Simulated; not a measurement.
Input of a run:

Contents of input.yaml:

```yaml
crystal:
  lattice:
    - [2.988, 0.0, 0.0]
    - [0.0, 2.988, 0.0]
    - [0.0, 0.0, 3.35]
  atoms:
    - { symbol: Rh, position: [-0.006673, 0.000128, 0.008628] }
    - { symbol: Ti, position: [0.488191, 0.5009, 0.508975] }
kpoints:
  mp_grid: { grid: [9, 9, 8] }
scf:
  occupations: { method: fermi_dirac, width: 0.05 }
hamiltonian:
  xc: pbe
  pseudopotentials: { kind: all_electron, lapw: { basis_error: 0.001 } }
output:
  forces: true
  stress: true
  eigenvalues: true
  populations: true
```

Potentials or basis: all-electron LAPW, scalar-relativistic.

Run with:

```bash
$ dft run input.yaml --threads 1 --pin off --max-ram 3072MiB --backend cpu --events-out ev --progress --plain --runs-dir out
```

(1) What does it give for the largest force?

(2) What does it give for the pressure?

(3) Predict the band gap on the k mesh.

## Answers

(1) 0.061 eV/Å.

(2) 0.5 GPa.

(3) none (metal or under the smearing width).

The PBE single point behind this (2 atoms in its input) took 2.7 min of wall time on one thread of Arm Neoverse V1, with a peak memory of 0.78 GiB. The host was shared with other jobs. The program was a development build.
